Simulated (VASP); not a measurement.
# Sr3SnO (Pm-3m) in VASP: a series of runs

The runs below take Sr3SnO through relaxation of cell and atoms, with PBE+D3(BJ), PBE.

Program: VASP 6.6.1. These are calculated values, not measurements. Logs are shortened: lines on timing, memory, paths and dates and some standing lists are left out, and cuts for length are marked.

### Step 1. The structure

The structure is cubic, space group Pm-3m (No. 221). The conventional cell has a = 5.120 Å, b = 5.120 Å, c = 5.120 Å, α = 90.00°, β = 90.00°, γ = 90.00°. Sr (site symmetry 4/mmm) has 2 O at 2.56 Å as nearest neighbours. Sn (site symmetry m-3m) is surrounded by 12 Sr at 3.62 Å. Around O (site symmetry m-3m) lie 6 Sr at 2.56 Å.

### Step 2. Relaxation of cell and atoms, PBE+D3(BJ)

The input, INCAR:

```
ALGO = Normal ; EDIFF = 1E-6
EDIFFG = -0.01 ; ENCUT = 600
GGA = PE ; IBRION = 2
ISIF = 3 ; ISMEAR = 0
IVDW = 12 ; LASPH = True
LCHARG = False ; LREAL = False
LWAVE = False ; NELM = 80
NSW = 90 ; PREC = Accurate
SIGMA = 0.03
```

The input, KPOINTS:

```
k-points
0
Gamma
  8 8 8
```

The input, POSCAR:

```
Sr3SnO
1.0
    5.1200000000      0.0000000000      0.0000000000
    0.0000000000      5.1200000000      0.0000000000
    0.0000000000      0.0000000000      5.1200000000
Sr Sn O
3 1 1
Direct
    0.0000000000      0.5000000000      0.5000000000
    0.5000000000      0.0000000000      0.5000000000
    0.5000000000      0.5000000000      0.0000000000
    0.0000000000      0.0000000000      0.0000000000
    0.5000000000      0.5000000000      0.5000000000
```

Potentials or basis: VASP PAW PBE potentials, release 64 (Sr_sv, Sn_d, O).

The run is started by

```console
cat potpaw_PBE.64/Sr_sv/POTCAR potpaw_PBE.64/Sn_d/POTCAR potpaw_PBE.64/O/POTCAR > POTCAR
mpirun -np 1 vasp_std > vasp.out
```

OUTCAR:

```text
EDIFF = 1E-6
   EDIFFG = -0.01
   ENCUT = 600
   GGA = PE
   IBRION = 2
   ISIF = 3
   ISMEAR = 0
   IVDW = 12
   LASPH = True
   LREAL = False
   NELM = 80
   NSW = 90
   PREC = Accurate
 IVDW          = 12

 ion  position               nearest neighbor table
   1  0.000  0.500  0.500-   5 2.56   5 2.56   4 3.62   2 3.62   3 3.62   4 3.62   2 3.62   4 3.62
                             4 3.62   2 3.62   3 3.62   3 3.62   3 3.62   2 3.62
   2  0.500  0.000  0.500-   5 2.56   5 2.56   4 3.62   1 3.62   3 3.62   4 3.62   1 3.62   3 3.62
                             3 3.62   3 3.62   1 3.62   4 3.62   4 3.62   1 3.62
   3  0.500  0.500  0.000-   5 2.56   5 2.56   4 3.62   1 3.62   1 3.62   2 3.62   2 3.62   2 3.62
                             4 3.62   2 3.62   1 3.62   4 3.62   1 3.62   4 3.62
   4  0.000  0.000  0.000-   1 3.62   2 3.62   3 3.62   1 3.62   2 3.62   1 3.62   3 3.62   1 3.62
                             2 3.62   3 3.62   2 3.62   3 3.62
   5  0.500  0.500  0.500-   1 2.56   2 2.56   3 2.56   3 2.56   2 2.56   1 2.56

  LATTYP: Found a simple cubic cell.
 ALAT       =     5.1200000000

  Lattice vectors:

 A1 = (   5.1200000000,   0.0000000000,   0.0000000000)
 A2 = (   0.0000000000,   5.1200000000,   0.0000000000)
 A3 = (   0.0000000000,   0.0000000000,   5.1200000000)

Analysis of symmetry for initial positions (statically):
=====================================================================
 Subroutine PRICEL returns:
 Original cell was already a primitive cell.

 Routine SETGRP: Setting up the symmetry group for a
 simple cubic supercell.

 Subroutine GETGRP returns: Found 48 space group operations
 (whereof 48 operations were pure point group operations)
 out of a pool of 48 trial point group operations.

The static configuration has the point symmetry O_h .

Analysis of symmetry for dynamics (positions and initial velocities):
=====================================================================
 Subroutine PRICEL returns:
 Original cell was already a primitive cell.

 Routine SETGRP: Setting up the symmetry group for a
 simple cubic supercell.

 Subroutine GETGRP returns: Found 48 space group operations
 (whereof 48 operations were pure point group operations)
 out of a pool of 48 trial point group operations.

The dynamic configuration has the point symmetry O_h .

 Subroutine INISYM returns: Found 48 space group operations
 (whereof 48 operations are pure point group operations),
 and found     1 'primitive' translations

----------------------------------------------------------------------------------------

                                     Primitive cell

  volume of cell :     134.2177

  direct lattice vectors                    reciprocal lattice vectors
     5.120000000  0.000000000  0.000000000     0.195312500  0.000000000  0.000000000
     0.000000000  5.120000000  0.000000000     0.000000000  0.195312500  0.000000000
     0.000000000  0.000000000  5.120000000     0.000000000  0.000000000  0.195312500

  length of vectors
     5.120000000  5.120000000  5.120000000     0.195312500  0.195312500  0.195312500

  position of ions in fractional coordinates (direct lattice)
     0.000000000  0.500000000  0.500000000
     0.500000000  0.000000000  0.500000000
     0.500000000  0.500000000  0.000000000
     0.000000000  0.000000000  0.000000000
     0.500000000  0.500000000  0.500000000

  ion indices of the primitive-cell ions
   primitive index   ion index
                 1           1
                 2           2
                 3           3
                 4           4
                 5           5

----------------------------------------------------------------------------------------

 KPOINTS: k-points

Automatic generation of k-mesh.
 Grid dimensions read from file:
 generate k-points for:    8    8    8

 Generating k-lattice:

  Cartesian coordinates                     Fractional coordinates (reciprocal lattice)
     0.024414062  0.000000000  0.000000000     0.125000000  0.000000000  0.000000000
     0.000000000  0.024414062  0.000000000     0.000000000  0.125000000  0.000000000
     0.000000000  0.000000000  0.024414062     0.000000000  0.000000000  0.125000000

  Length of vectors
     0.024414062  0.024414062  0.024414062

  Shift w.r.t. Gamma in fractional coordinates (k-lattice)
     0.000000000  0.000000000  0.000000000

 Subroutine IBZKPT returns following result:
 ===========================================

 Found     35 irreducible k-points:

 Following reciprocal coordinates:
            Coordinates               Weight
  0.000000  0.000000  0.000000      1.000000
  0.125000  0.000000  0.000000      6.000000
  0.250000  0.000000  0.000000      6.000000
  0.375000  0.000000  0.000000      6.000000
  0.500000  0.000000  0.000000      3.000000
  0.125000  0.125000  0.000000     12.000000
[... 16 lines left out ...]
  0.375000  0.375000  0.125000     24.000000
  0.500000  0.375000  0.125000     24.000000
 [... further k-points ...]
   k-points           NKPTS =     35   k-points in BZ     NKDIM =     35   number of bands    NBANDS=     30
   number of dos      NEDOS =    301   number of ions     NIONS =      5
   total plane-waves  NPLWV =  74088
   dimension x,y,z NGX =    42 NGY =   42 NGZ =   42
   dimension x,y,z NGXF=    84 NGYF=   84 NGZF=   84
   ions per type =               3   1   1
   NGX,Y,Z   is equivalent  to a cutoff of  13.64, 13.64, 13.64 a.u.
   NGXF,Y,Z  is equivalent  to a cutoff of  27.27, 27.27, 27.27 a.u.
 SYSTEM =  unknown system
   PREC   = accura    normal or accurate (medium, high low for compatibility)
   ISTART =      0    job   : 0-new  1-cont  2-samecut
   ICHARG =      2    charge: 1-file 2-atom 10-const
   ISPIN  =      1    spin polarized calculation?
   LNONCOLLINEAR =      F non collinear calculations
   LSORBIT =      F    spin-orbit coupling
   LASPH  =      T    aspherical Exc in radial PAW
   ENCUT  =  600.0 eV  44.10 Ry    6.64 a.u.  10.23 10.23 10.23*2*pi/ulx,y,z
   NELM   =     80;   NELMIN=  2; NELMDL= -5     # of ELM steps
   EDIFF  = 0.1E-05   stopping-criterion for ELM
   LREAL  =      F    real-space projection
   EDIFFG = -.1E-01   stopping-criterion for IOM
   NSW    =     90    number of steps for IOM
   IBRION =      2    ionic relax: 0-MD 1-quasi-New 2-CG
   NFREE  =      1    steps in history (QN), initial steepest desc. (CG)
   ISIF   =      3    stress and relaxation
   ISYM   =      2    0-nonsym 1-usesym 2-fastsym
   POTIM  = 0.5000    time-step for ionic-motion
   TEBEG  =    0.0;   TEEND  =   0.0 temperature during run
   PSTRESS=    0.0 pullay stress
   NELECT =      50.0000    total number of electrons
   NUPDOWN=      -1.0000    fix difference up-down
   EMIN   =  10.00;   EMAX   =-10.00  energy-range for DOS
   EFERMI =   0.00;   METHOD = LEGACY
   ISMEAR =     0;   SIGMA  =   0.03  broadening in eV -4-tet -1-fermi 0-gaus
   EFERMI_NEDOS =   21; number of points for ismear=-14 and -15
   IALGO  =     38    algorithm
   IMIX   =      4    mixing-type and parameters
     AMIX     =   0.40;   BMIX     =  1.00
     AMIX_MAG =   1.60;   BMIX_MAG =  1.00
  volume/ion in A,a.u.               =      26.84       181.15
  Fermi-wavevector in a.u.,A,eV,Ry     =   1.177954  2.226010 18.879102  1.387575
  Thomas-Fermi vector in A             =   2.314291
   LORBIT       =      0    0 simple, 1 ext, 2 COOP (PROOUT), +10 PAW based schemes
   GGA     = PE    functional components
   LHFCALC =     F    Hartree Fock is set to
   AEXX    =    0.0000 exact exchange contribution
   IVDW    =    12    specifies the selected vdW correction
   LEPSILON=     F    determine dielectric tensor
   LRPA    =     F    only Hartree local field effects (RPA)
 conjugate gradient relaxation of ions
 non-spin polarized calculation
 Gauss-broadening in eV      SIGMA  =   0.03
  energy-cutoff  :      600.00
  volume of cell :      134.22
 maximum number of plane-waves:      4524
 NGX is ok and might be reduce to    42
   NGX = 21   NGY = 21   NGZ = 21

--------------------------------------- Ionic step        1  -------------------------------------------

 number of electron      49.9999987 magnetization

 Free energy of the ion-electron system (eV)
  ---------------------------------------------------
  ext. energy  EPLUGINS =         0.00000000
  ---------------------------------------------------
  free energy    TOTEN  =       -21.24030803 eV

  energy without entropy =      -21.24018381  energy(sigma->0) =      -21.24024592

------------------------ aborting loop because EDIFF is reached ----------------------------------------

 Edisp (eV)   -1.42652

 E8    (eV) :    -0.7323

  FORCE on cell =-STRESS in cart. coord.  units (eV):
  Direction    XX          YY          ZZ          XY          YZ          ZX
  --------------------------------------------------------------------------------------
  -------------------------------------------------------------------------------------
  Total      -0.06837    -0.06837    -0.06837    -0.00000     0.00000    -0.00000
  in kB      -0.81615    -0.81615    -0.81615    -0.00000     0.00000    -0.00000
  external pressure =       -0.82 kB  Pullay stress =        0.00 kB

 VOLUME and BASIS-vectors are now :
 -----------------------------------------------------------------------------
  energy-cutoff  :      600.00
  volume of cell :      134.22
      direct lattice vectors                 reciprocal lattice vectors
     5.120000000  0.000000000  0.000000000     0.195312500  0.000000000  0.000000000
     0.000000000  5.120000000  0.000000000     0.000000000  0.195312500  0.000000000
     0.000000000  0.000000000  5.120000000     0.000000000  0.000000000  0.195312500

 POSITION                                       TOTAL-FORCE (eV/Angst)
 -----------------------------------------------------------------------------------
      0.00000      2.56000      2.56000         0.000000      0.000000      0.000000
      2.56000      0.00000      2.56000         0.000000      0.000000      0.000000
      2.56000      2.56000      0.00000         0.000000      0.000000      0.000000
      0.00000      0.00000      0.00000         0.000000      0.000000      0.000000
      2.56000      2.56000      2.56000         0.000000      0.000000      0.000000
 -----------------------------------------------------------------------------------
    total drift:                                0.000000     -0.000000     -0.000000

  FREE ENERGIE OF THE ION-ELECTRON SYSTEM (eV)
  ---------------------------------------------------
  free  energy   TOTEN  =       -22.6668250582 eV

  energy  without entropy=      -22.6667008361  energy(sigma->0) =      -22.66676295

--------------------------------------- Ionic step        2  -------------------------------------------

 number of electron      49.9999987 magnetization

 Free energy of the ion-electron system (eV)
  ---------------------------------------------------
  ext. energy  EPLUGINS =         0.00000000
  ---------------------------------------------------
  free energy    TOTEN  =       -21.23746823 eV

  energy without entropy =      -21.23734401  energy(sigma->0) =      -21.23740612

 E-fermi :   4.3953     XC(G=0):  -9.3553

 val. band max:        4.2839750615   @ k =   0.0000   0.0000   0.0000
 cond. band min:       4.4158297528   @ k =   0.1250   0.0000   0.0000
 fundamental gap:      0.1318546913
 Fermi energy:         4.3953076448

 k-point     1 :       0.0000    0.0000    0.0000
  band No.  band energies     occupation
      1     -31.4808      2.00000
      2     -31.3527      2.00000
      3     -31.3527      2.00000
      4     -16.0037      2.00000
      5     -16.0037      2.00000
      6     -16.0037      2.00000
[... 781 lines left out ...]
     29       6.7102      0.00000
     30       6.8589      0.00000

 [... further k-points ...]

------------------------ aborting loop because EDIFF is reached ----------------------------------------

 Edisp (eV)   -1.42942

 E8    (eV) :    -0.7338

  FORCE on cell =-STRESS in cart. coord.  units (eV):
  Direction    XX          YY          ZZ          XY          YZ          ZX
  --------------------------------------------------------------------------------------
  -------------------------------------------------------------------------------------
  Total       0.00929     0.00929     0.00929    -0.00000    -0.00000     0.00000
  in kB       0.11115     0.11115     0.11115    -0.00000    -0.00000     0.00000
  external pressure =        0.11 kB  Pullay stress =        0.00 kB

 VOLUME and BASIS-vectors are now :
 -----------------------------------------------------------------------------
  energy-cutoff  :      600.00
  volume of cell :      133.95
      direct lattice vectors                 reciprocal lattice vectors
     5.116622475 -0.000000000 -0.000000000     0.195441427  0.000000000 -0.000000000
    -0.000000000  5.116622475 -0.000000000     0.000000000  0.195441427 -0.000000000
     0.000000000  0.000000000  5.116622475     0.000000000  0.000000000  0.195441427

 POSITION                                       TOTAL-FORCE (eV/Angst)
 -----------------------------------------------------------------------------------
      0.00000      2.55831      2.55831         0.000000      0.000000      0.000000
      2.55831     -0.00000      2.55831        -0.000000      0.000000      0.000000
      2.55831      2.55831     -0.00000        -0.000000     -0.000000      0.000000
      0.00000      0.00000      0.00000        -0.000000     -0.000000      0.000000
      2.55831      2.55831      2.55831         0.000000      0.000000      0.000000
 -----------------------------------------------------------------------------------
    total drift:                                0.000000     -0.000000     -0.000000

  FREE ENERGIE OF THE ION-ELECTRON SYSTEM (eV)
  ---------------------------------------------------
  free  energy   TOTEN  =       -22.6668849290 eV

  energy  without entropy=      -22.6667607069  energy(sigma->0) =      -22.66682282

 reached required accuracy - stopping structural energy minimisation
```

It took 3.2 min on 1 thread of Intel Xeon Platinum 8488C (Sapphire Rapids), shared host; peak memory 0.39 GiB.

What came out:

| Property | Result |
| --- | --- |
| Free energy | -22.6669 eV |
| Relaxed volume | 26.79 Å³/atom |
| Relaxed cell | a = 5.117 Å, b = 5.117 Å, c = 5.117 Å, α = 90.00°, β = 90.00°, γ = 90.00° |
| Space group after relaxing (to 0.05 Å) | Pm-3m (No. 221) |
| Energy gained by relaxing | 0.0 meV/atom |
| Ionic steps | 2 |
| Pressure after relaxing | 0.0 GPa |
| Band gap on the k mesh | none (metal or under the smearing width) |
| Dispersion energy per atom | -0.286 eV |

Final structure:
```cif
data_structure
_symmetry_space_group_name_H-M 'P 1'
_symmetry_Int_Tables_number 1
_cell_length_a 5.1166
_cell_length_b 5.1166
_cell_length_c 5.1166
_cell_angle_alpha 90.000
_cell_angle_beta 90.000
_cell_angle_gamma 90.000
_cell_volume 133.95
loop_
_atom_site_label
_atom_site_type_symbol
_atom_site_fract_x
_atom_site_fract_y
_atom_site_fract_z
_atom_site_occupancy
Sr1 Sr 0.00000 0.50000 0.50000 1
Sr2 Sr 0.50000 0.00000 0.50000 1
Sr3 Sr 0.50000 0.50000 0.00000 1
Sn1 Sn 0.00000 0.00000 0.00000 1
O1 O 0.50000 0.50000 0.50000 1
```

Levels at points of the mesh, in eV from the Fermi level:
| k point | band 23 | band 24 | band 25 | band 26 | band 27 | band 28 |
| --- | --- | --- | --- | --- | --- | --- |
| (0.00, 0.00, 0.00) | -0.11 | -0.11 | 0.16 | 0.16 | 0.16 | 0.65 |
| (0.50, 0.00, 0.00) | -2.85 | -0.79 | -0.79 | 1.17 | 1.18 | 2.35 |
| (0.50, 0.50, 0.00) | -1.93 | -1.93 | -1.09 | 1.71 | 2.31 | 2.31 |
| (0.50, 0.50, 0.50) | -1.00 | -1.00 | -1.00 | 0.94 | 0.94 | 0.94 |

Caveat: pairwise dispersion overbinds metals, which lowers pressure and volume.

(Continued in part 2 of 2.)
